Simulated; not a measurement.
# MgZnO2: input, output and frames of a trajectory

Level of theory: DFT PBE, scalar-relativistic, plane waves, PAW. Settings: plane waves to 420 eV, k-mesh 2×2×2 (shifted by 0.5, 0.5, 0.5 steps), Fermi–Dirac smearing 0.1 eV. The mesh is coarse. No spin polarisation.

16 atoms, starting at 1.04 times the perfect crystal's volume (space group P3m1, the cell as given, not relaxed at this level); constant energy, velocities drawn at 1200 K, fixed cell; 38 steps of 2 fs. The run is short and not equilibrated.

The calculation finished and met its thresholds.

Command:
```bash
dft run input.yaml --threads 4 --pin off --max-ram 5120MiB --backend cpu --events-out ev --progress --plain --runs-dir out
```

Input:
```yaml
crystal:
  lattice:
    - [-1.6746011348, -2.9004942479, 5.2776486504]
    - [-1.6746011348, -2.9004942479, -5.2776486504]
    - [6.6984045393, -1.0e-10, 0.0]
  atoms:
    - { symbol: Mg, position: [0.4150366667, 0.9182966667, 0.8333333333] }
    - { symbol: Mg, position: [0.4150366667, 0.9182966667, 0.3333333333] }
    - { symbol: Mg, position: [0.9150366667, 0.4182966667, 0.8333333333] }
    - { symbol: Mg, position: [0.9150366667, 0.4182966667, 0.3333333333] }
    - { symbol: Zn, position: [0.3349253333, 0.3317413333, 0.1666666667] }
    - { symbol: Zn, position: [0.3349253333, 0.3317413333, 0.6666666667] }
    - { symbol: Zn, position: [0.8349253333, 0.8317413333, 0.1666666667] }
    - { symbol: Zn, position: [0.8349253333, 0.8317413333, 0.6666666667] }
    - { symbol: O, position: [0.6080326667, 0.7253006667, 0.8333333333] }
    - { symbol: O, position: [0.6080326667, 0.7253006667, 0.3333333333] }
    - { symbol: O, position: [0.1080326667, 0.2253006667, 0.8333333333] }
    - { symbol: O, position: [0.1080326667, 0.2253006667, 0.3333333333] }
    - { symbol: O, position: [0.5280053333, 0.1386613333, 0.1666666667] }
    - { symbol: O, position: [0.5280053333, 0.1386613333, 0.6666666667] }
    - { symbol: O, position: [0.0280053333, 0.6386613333, 0.1666666667] }
    - { symbol: O, position: [0.0280053333, 0.6386613333, 0.6666666667] }
basis:
  ecutwfc: 420
kpoints:
  mp_grid: { grid: [2, 2, 2], shift: [0.5, 0.5, 0.5] }
hamiltonian:
  xc: pbe
scf:
  occupations: { method: fermi_dirac, width: 0.1034 }
  lower_state_search: "off"
  convergence: { dr2_threshold: 1.0e-07 }
output:
  forces: true
  stress: true
md:
  timestep: 2.0
  n_steps: 38
  ensemble: nve
  temperature: 1200.0
  initial_velocities: maxwell_boltzmann
  seed: 37521
```

Output (its end):
```
...
SCF converged after 8 iterations
Free energy (F): -25522.308586 eV
Harris-Foulkes:  -25522.308586 eV  (|F-HF|=2.57e-8)
Internal energy: -25522.308585 eV  (E = F + TS)
E sigma→0 (E₀):  -25522.308586 eV
Entropy (-TS):   -0.000001 eV (-0.000 meV/atom)
Fermi energy:    6.846846 eV
--- Per-component energies (eV) ---
  E_band       = -1332.381136
  E_kinetic    = 2225.571068
  E_local      = -15960.084253  (includes V_loc(G=0)·N_el)
  E_nonlocal   = 3239.389140
  E_hartree    = 6139.384336
  E_xc         = -1253.312619
  E_vxc        = -1108.579575  (∫ρ·V_xc dr)
  E_paw        = -9759.217675  (= ΣΔE_a)
  E_vpaw       = -2007.463132  (= ΣTr[D̂ρ^β])
  E_aug_tail   = 0.018066  (compensation charges beyond the density's cutoff)
  E_ewald      = -10154.056648
  E_smearing   = -0.000001  (= −TS)
  E_closure    = 0.000000  (closes the sum)
  Σ components = -25522.308586   (vs F -25522.308586, Δ=0.00e0)
--- Forces (eV/Å), atoms counted from 1 ---
  atom   1  Mg     0.28976926     0.06992458     0.29936717
  atom   2  Mg     0.02739111    -0.24138635     1.37021114
  atom   3  Mg    -0.37738429     0.72659985    -0.46953433
  atom   4  Mg     0.78380550     0.27333465    -0.24614333
  atom   5  Zn    -1.48000793    -0.33267007    -0.32131341
  atom   6  Zn    -0.06294328    -0.15039514     0.54224449
  atom   7  Zn     0.37627565    -0.22485418    -1.41330844
  atom   8  Zn     0.01899717    -0.16444927    -0.01227613
  atom   9  O     -0.68511874     0.47714256     0.16237581
  atom  10  O     -0.60462750    -0.58436634    -0.19370852
  atom  11  O     -0.24766301     0.02952886    -0.04014662
  atom  12  O      1.16998840     0.22122532     0.47914735
  atom  13  O      0.12566373     0.85505973     0.10259703
  atom  14  O      0.38775748    -0.50476988    -0.71576704
  atom  15  O     -0.62784606    -0.37414689     0.12881700
  atom  16  O      0.90597737    -0.07578190     0.32733889
  max |Σ_I F_I| component: 9.89e-5 eV/Å
--- Stress (GPa, compression-positive) ---
       -4.812705       0.005930       0.022642
        0.005932      -4.488672       0.050387
        0.022642       0.050389      -3.581782
  P = ⅓ Tr σ = -4.2944 GPa (-42.944 kbar)
--- MD trajectory: 38 steps, t = 0.0 → 76.0 fs ---
  final state: T = 650.1 K   F+E_penalty+E_count = -25522.30858631 eV   E_kin = 1.260467 eV
  conserved energy: peak-to-peak 1.044e-2 eV (6.528e-4 eV/atom) over 76.0 fs
```

Frames along the run (Å, eV/Å; dE is the potential energy from the first frame):

```xyz
16
Lattice="-1.675 -2.900 5.278 -1.675 -2.900 -5.278 6.698 0.000 0.000" Properties=species:S:1:pos:R:3:forces:R:3 pbc="T T T" time_fs=0.00 dE_eV=0.0000 T_K=1200
Mg    3.349   -3.867   -2.656   -0.001    0.001   -0.001
Mg    0.000   -3.867   -2.656   -0.001    0.001   -0.001
Mg    3.349   -3.867    2.622   -0.001    0.001   -0.001
Mg    0.000   -3.867    2.622   -0.001    0.001   -0.001
Zn    0.000   -1.934    0.017   -0.004    0.002    0.049
Zn    3.349   -1.934    0.017   -0.004    0.002    0.049
Zn   -1.675   -4.834    0.017   -0.004    0.002    0.049
Zn    1.675   -4.834    0.017   -0.004    0.002    0.049
O     3.349   -3.867   -0.619   -0.002    0.001    0.014
O     0.000   -3.867   -0.619   -0.002    0.001    0.014
O     5.024   -0.967   -0.619   -0.002    0.001    0.014
O     1.675   -0.967   -0.619   -0.002    0.001    0.014
O     0.000   -1.934    2.055    0.007   -0.004   -0.062
O     3.349   -1.934    2.055    0.007   -0.004   -0.062
O     0.000   -1.934   -3.223    0.007   -0.004   -0.062
O     3.349   -1.934   -3.223    0.007   -0.004   -0.062
16
Lattice="-1.675 -2.900 5.278 -1.675 -2.900 -5.278 6.698 0.000 0.000" Properties=species:S:1:pos:R:3:forces:R:3 pbc="T T T" time_fs=6.00 dE_eV=0.3785 T_K=1006
Mg    3.324   -3.896   -2.701    0.164    0.169    0.013
Mg    0.010   -3.921   -2.648   -0.441    0.727    0.125
Mg    3.288   -3.837    2.629    0.414   -0.592   -0.007
Mg   -0.002   -3.876    2.673   -0.193    0.056   -0.439
Zn    0.034   -1.966    0.029    0.001    0.562   -0.083
Zn    3.346   -1.926    0.013    0.011   -0.024   -0.201
Zn   -1.643   -4.804    0.022   -0.283   -0.125    0.265
Zn    1.670   -4.827    0.010   -0.315   -0.049    0.279
O     3.232   -3.884   -0.682    1.099    0.409    0.348
O    -0.003   -3.806   -0.600   -0.202   -0.766   -0.363
O     5.081   -0.929   -0.604   -0.579   -0.426   -0.083
O     1.684   -0.946   -0.659    0.146    0.183    0.884
O     0.018   -1.986    2.028   -0.185    0.487    0.280
O     3.305   -1.914    2.051    0.411   -0.587   -0.378
O     0.073   -1.955   -3.161   -1.184    0.050   -0.681
O     3.242   -1.945   -3.240    1.137   -0.074    0.042
16
Lattice="-1.675 -2.900 5.278 -1.675 -2.900 -5.278 6.698 0.000 0.000" Properties=species:S:1:pos:R:3:forces:R:3 pbc="T T T" time_fs=12.00 dE_eV=1.1494 T_K=612
Mg    3.302   -3.923   -2.746    0.281    0.323    0.091
Mg    0.013   -3.964   -2.639   -0.847    1.331    0.221
Mg    3.233   -3.814    2.636    0.652   -0.939    0.066
Mg   -0.007   -3.883    2.718   -0.348    0.146   -0.958
Zn    0.067   -1.995    0.040   -0.006    1.270   -0.137
Zn    3.343   -1.919    0.008   -0.006   -0.075   -0.375
Zn   -1.614   -4.774    0.028   -0.419   -0.341    0.464
Zn    1.664   -4.821    0.004   -0.601   -0.153    0.552
O     3.139   -3.891   -0.738    1.845    0.856    0.407
O    -0.010   -3.761   -0.589   -0.320   -1.545   -0.734
O     5.125   -0.901   -0.592   -0.947   -0.756   -0.184
O     1.696   -0.920   -0.681    0.238    0.293    1.700
O     0.032   -2.028    2.008   -0.309    0.802    0.571
O     3.269   -1.908    2.038    0.780   -1.018   -0.602
O     0.120   -1.975   -3.114   -1.898   -0.021   -1.117
O     3.159   -1.958   -3.256    1.905   -0.172    0.035
16
Lattice="-1.675 -2.900 5.278 -1.675 -2.900 -5.278 6.698 0.000 0.000" Properties=species:S:1:pos:R:3:forces:R:3 pbc="T T T" time_fs=20.00 dE_eV=1.5950 T_K=382
Mg    3.278   -3.951   -2.804    0.359    0.415    0.263
Mg    0.000   -3.992   -2.622   -0.733    1.514    0.001
Mg    3.174   -3.806    2.646    0.860   -1.179    0.096
Mg   -0.022   -3.890    2.757   -0.448    0.000   -1.109
Zn    0.112   -2.023    0.054   -0.062    1.694   -0.220
Zn    3.339   -1.910   -0.002    0.054   -0.209   -0.491
Zn   -1.578   -4.737    0.041   -0.737   -0.633    0.705
Zn    1.651   -4.813    0.002   -0.454   -0.197    0.572
O     3.076   -3.871   -0.799    1.936    0.957    0.462
O    -0.030   -3.754   -0.600   -0.164   -1.618   -0.833
O     5.153   -0.889   -0.581   -1.071   -0.898   -0.225
O     1.719   -0.877   -0.652    0.122    0.202    1.616
O     0.040   -2.057    2.000   -0.408    0.825    0.688
O     3.247   -1.933    2.003    0.665   -0.977   -0.429
O     0.121   -2.002   -3.088   -1.917    0.124   -1.205
O     3.112   -1.980   -3.276    1.997   -0.020    0.109
16
Lattice="-1.675 -2.900 5.278 -1.675 -2.900 -5.278 6.698 0.000 0.000" Properties=species:S:1:pos:R:3:forces:R:3 pbc="T T T" time_fs=26.00 dE_eV=1.3527 T_K=505
Mg    3.266   -3.965   -2.843    0.344    0.375    0.410
Mg   -0.023   -3.988   -2.609   -0.256    1.187   -0.460
Mg    3.143   -3.818    2.656    0.983   -1.200    0.038
Mg   -0.040   -3.895    2.768   -0.408   -0.220   -0.725
Zn    0.145   -2.034    0.063   -0.187    1.417   -0.324
Zn    3.337   -1.904   -0.013    0.183   -0.359   -0.518
Zn   -1.555   -4.713    0.055   -1.182   -0.806    0.874
Zn    1.639   -4.809    0.003    0.041   -0.138    0.244
O     3.077   -3.833   -0.832    1.420    0.591    0.609
O    -0.049   -3.788   -0.628    0.279   -0.748   -0.488
O     5.146   -0.902   -0.579   -0.916   -0.747   -0.163
O     1.740   -0.840   -0.591   -0.192   -0.091    0.638
O     0.036   -2.058    2.011   -0.445    0.569    0.502
O     3.247   -1.976    1.965    0.251   -0.549    0.051
O     0.073   -2.019   -3.099   -1.364    0.443   -0.943
O     3.127   -1.997   -3.289    1.449    0.275    0.254
16
Lattice="-1.675 -2.900 5.278 -1.675 -2.900 -5.278 6.698 0.000 0.000" Properties=species:S:1:pos:R:3:forces:R:3 pbc="T T T" time_fs=32.00 dE_eV=1.1345 T_K=617
Mg    3.259   -3.974   -2.876    0.253    0.273    0.557
Mg   -0.049   -3.967   -2.603    0.148    0.687   -0.991
Mg    3.127   -3.848    2.666    1.083   -1.023   -0.059
Mg   -0.064   -3.903    2.769   -0.266   -0.296   -0.335
Zn    0.177   -2.037    0.071   -0.368    1.045   -0.337
Zn    3.335   -1.901   -0.026    0.320   -0.493   -0.476
Zn   -1.539   -4.693    0.073   -1.647   -0.826    0.946
Zn    1.626   -4.805    0.006    0.545   -0.107   -0.148
O     3.109   -3.783   -0.853    0.780    0.044    0.677
O    -0.062   -3.838   -0.667    0.793    0.235    0.040
O     5.121   -0.931   -0.580   -0.588   -0.434   -0.042
O     1.756   -0.805   -0.516   -0.584   -0.484   -0.381
O     0.022   -2.047    2.033   -0.422    0.182    0.168
O     3.253   -2.031    1.928   -0.057   -0.027    0.579
O    -0.005   -2.027   -3.130   -0.622    0.739   -0.527
O     3.173   -2.009   -3.296    0.630    0.485    0.329
16
Lattice="-1.675 -2.900 5.278 -1.675 -2.900 -5.278 6.698 0.000 0.000" Properties=species:S:1:pos:R:3:forces:R:3 pbc="T T T" time_fs=38.00 dE_eV=1.1578 T_K=606
Mg    3.255   -3.979   -2.901    0.099    0.177    0.690
Mg   -0.073   -3.937   -2.610    0.342    0.176   -1.346
Mg    3.126   -3.892    2.675    1.133   -0.592   -0.121
Mg   -0.091   -3.915    2.764   -0.058   -0.159   -0.110
Zn    0.208   -2.035    0.076   -0.565    0.784   -0.229
Zn    3.335   -1.900   -0.042    0.361   -0.542   -0.293
Zn   -1.532   -4.678    0.097   -1.841   -0.612    0.725
Zn    1.617   -4.802    0.008    0.887   -0.139   -0.411
O     3.158   -3.731   -0.860    0.259   -0.545    0.566
O    -0.058   -3.884   -0.704    0.995    0.803    0.552
O     5.082   -0.970   -0.582   -0.133   -0.041    0.091
O     1.760   -0.780   -0.448   -0.859   -0.810   -1.037
O     0.000   -2.032    2.058   -0.297   -0.206   -0.175
O     3.258   -2.087    1.904   -0.181    0.465    0.920
O    -0.095   -2.019   -3.173    0.135    0.809   -0.051
O     3.232   -2.010   -3.296   -0.278    0.433    0.231
16
Lattice="-1.675 -2.900 5.278 -1.675 -2.900 -5.278 6.698 0.000 0.000" Properties=species:S:1:pos:R:3:forces:R:3 pbc="T T T" time_fs=44.00 dE_eV=1.3381 T_K=513
Mg    3.253   -3.982   -2.917   -0.080    0.135    0.785
Mg   -0.093   -3.903   -2.637    0.380   -0.287   -1.280
Mg    3.142   -3.944    2.683    1.001    0.087   -0.058
Mg   -0.120   -3.929    2.758    0.174    0.103   -0.003
Zn    0.235   -2.029    0.081   -0.790    0.555   -0.079
Zn    3.337   -1.902   -0.059    0.241   -0.492    0.057
Zn   -1.534   -4.666    0.124   -1.672   -0.275    0.103
Zn    1.612   -4.800    0.008    1.083   -0.213   -0.501
O     3.213   -3.691   -0.854   -0.070   -1.097    0.345
O    -0.034   -3.914   -0.731    0.733    0.954    0.814
O     5.041   -1.009   -0.582    0.379    0.354    0.176
O     1.746   -0.772   -0.402   -0.869   -0.904   -1.315
O    -0.029   -2.021    2.080   -0.061   -0.475   -0.421
O     3.260   -2.132    1.899   -0.215    0.879    0.966
O    -0.183   -1.994   -3.216    0.892    0.535    0.405
O     3.286   -2.003   -3.291   -1.126    0.141    0.005
16
Lattice="-1.675 -2.900 5.278 -1.675 -2.900 -5.278 6.698 0.000 0.000" Properties=species:S:1:pos:R:3:forces:R:3 pbc="T T T" time_fs=50.00 dE_eV=1.5484 T_K=405
Mg    3.249   -3.982   -2.921   -0.227    0.130    0.827
Mg   -0.107   -3.874   -2.681    0.371   -0.697   -0.788
Mg    3.171   -3.995    2.690    0.421    0.864    0.150
Mg   -0.146   -3.942    2.752    0.394    0.360    0.046
Zn    0.258   -2.019    0.085   -1.096    0.230    0.056
Zn    3.340   -1.906   -0.076   -0.004   -0.418    0.461
Zn   -1.545   -4.655    0.151   -1.306    0.002   -0.777
Zn    1.613   -4.798    0.005    1.193   -0.305   -0.467
O     3.267   -3.675   -0.841   -0.217   -1.474    0.163
O     0.006   -3.922   -0.740    0.170    0.924    0.698
O     5.008   -1.041   -0.578    0.822    0.670    0.180
O     1.714   -0.784   -0.384   -0.553   -0.679   -1.337
O    -0.060   -2.020    2.093    0.220   -0.553   -0.538
O     3.256   -2.159    1.915   -0.233    1.152    0.762
O    -0.252   -1.958   -3.252    1.690   -0.048    0.721
O     3.315   -1.992   -3.287   -1.645   -0.157   -0.158
16
Lattice="-1.675 -2.900 5.278 -1.675 -2.900 -5.278 6.698 0.000 0.000" Properties=species:S:1:pos:R:3:forces:R:3 pbc="T T T" time_fs=56.00 dE_eV=1.6570 T_K=349
Mg    3.243   -3.981   -2.914   -0.269    0.117    0.806
Mg   -0.116   -3.855   -2.737    0.385   -1.009   -0.131
Mg    3.205   -4.033    2.699   -0.589    1.460    0.366
Mg   -0.166   -3.950    2.746    0.571    0.507    0.056
Zn    0.275   -2.009    0.089   -1.518   -0.239    0.171
Zn    3.344   -1.913   -0.090   -0.226   -0.409    0.731
Zn   -1.562   -4.644    0.174   -0.917    0.160   -1.651
Zn    1.620   -4.799    0.000    1.214   -0.393   -0.387
O     3.316   -3.690   -0.824   -0.236   -1.495    0.139
O     0.050   -3.911   -0.734   -0.432    0.823    0.372
O     4.993   -1.059   -0.571    1.015    0.813    0.131
O     1.670   -0.810   -0.395    0.078   -0.192   -1.238
O    -0.085   -2.031    2.094    0.424   -0.414   -0.539
O     3.248   -2.161    1.947   -0.249    1.199    0.417
O    -0.284   -1.923   -3.271    2.326   -0.680    0.848
O     3.310   -1.984   -3.285   -1.576   -0.250   -0.088
16
Lattice="-1.675 -2.900 5.278 -1.675 -2.900 -5.278 6.698 0.000 0.000" Properties=species:S:1:pos:R:3:forces:R:3 pbc="T T T" time_fs=64.00 dE_eV=1.4359 T_K=463
Mg    3.228   -3.977   -2.886   -0.108    0.065    0.673
Mg   -0.119   -3.852   -2.812    0.409   -1.107    0.635
Mg    3.237   -4.053    2.719   -1.306    1.546    0.216
Mg   -0.180   -3.949    2.740    0.706    0.467    0.010
Zn    0.285   -1.997    0.097   -2.023   -0.820    0.255
Zn    3.346   -1.925   -0.103   -0.264   -0.442    0.769
Zn   -1.593   -4.629    0.191   -0.479    0.214   -2.362
Zn    1.640   -4.803   -0.010    0.973   -0.413   -0.292
O     3.374   -3.759   -0.796   -0.229   -0.916    0.296
O     0.092   -3.870   -0.715   -0.879    0.479    0.001
O     5.005   -1.055   -0.556    0.711    0.660    0.076
O     1.617   -0.848   -0.451    1.036    0.456   -0.967
O    -0.105   -2.058    2.078    0.442    0.066   -0.400
O     3.229   -2.125    2.002   -0.201    0.818   -0.103
O    -0.249   -1.900   -3.269    1.964   -0.921    0.972
O     3.253   -1.982   -3.285   -0.752   -0.153    0.222
16
Lattice="-1.675 -2.900 5.278 -1.675 -2.900 -5.278 6.698 0.000 0.000" Properties=species:S:1:pos:R:3:forces:R:3 pbc="T T T" time_fs=70.00 dE_eV=1.1282 T_K=620
Mg    3.216   -3.972   -2.854    0.102    0.044    0.504
Mg   -0.115   -3.868   -2.859    0.316   -0.829    1.064
Mg    3.240   -4.042    2.738   -0.941    1.169   -0.186
Mg   -0.179   -3.940    2.736    0.760    0.341   -0.077
Zn    0.280   -1.993    0.104   -1.957   -0.795    0.102
Zn    3.346   -1.937   -0.108   -0.156   -0.361    0.662
Zn   -1.620   -4.616    0.190   -0.154    0.091   -2.200
Zn    1.660   -4.808   -0.020    0.549   -0.315   -0.195
O     3.412   -3.834   -0.767   -0.348   -0.234    0.344
O     0.103   -3.826   -0.700   -0.837   -0.002   -0.133
O     5.033   -1.036   -0.544    0.219    0.365    0.039
O     1.601   -0.868   -0.518    1.334    0.521   -0.442
O    -0.109   -2.078    2.056    0.306    0.513   -0.198
O     3.209   -2.077    2.042   -0.011    0.229   -0.455
O    -0.174   -1.905   -3.243    0.744   -0.652    0.805
O     3.189   -1.985   -3.279    0.074   -0.086    0.365
16
Lattice="-1.675 -2.900 5.278 -1.675 -2.900 -5.278 6.698 0.000 0.000" Properties=species:S:1:pos:R:3:forces:R:3 pbc="T T T" time_fs=76.00 dE_eV=1.0692 T_K=650
Mg    3.204   -3.967   -2.815    0.290    0.070    0.299
Mg   -0.106   -3.895   -2.891    0.027   -0.241    1.370
Mg    3.231   -4.014    2.754   -0.377    0.727   -0.470
Mg   -0.167   -3.927    2.730    0.784    0.273   -0.246
Zn    0.265   -1.993    0.111   -1.480   -0.333   -0.321
Zn    3.345   -1.951   -0.110   -0.063   -0.150    0.542
Zn   -1.647   -4.602    0.177    0.376   -0.225   -1.413
Zn    1.684   -4.815   -0.030    0.019   -0.164   -0.012
O     3.441   -3.915   -0.732   -0.685    0.477    0.162
O     0.096   -3.782   -0.688   -0.605   -0.584   -0.194
O     5.065   -1.008   -0.530   -0.248    0.030   -0.040
O     1.613   -0.876   -0.593    1.170    0.221    0.479
O    -0.106   -2.086    2.029    0.126    0.855    0.103
O     3.190   -2.024    2.072    0.388   -0.505   -0.716
O    -0.082   -1.925   -3.200   -0.628   -0.374    0.129
O     3.128   -1.989   -3.267    0.906   -0.076    0.327
```

Wall time of the runs with 16 atoms in the input: PBE single point, 3 s; PBE dynamics run, 83 s. They ran on 4 threads (processor not recorded). Each time covers all that its run computed. The program was a development build.
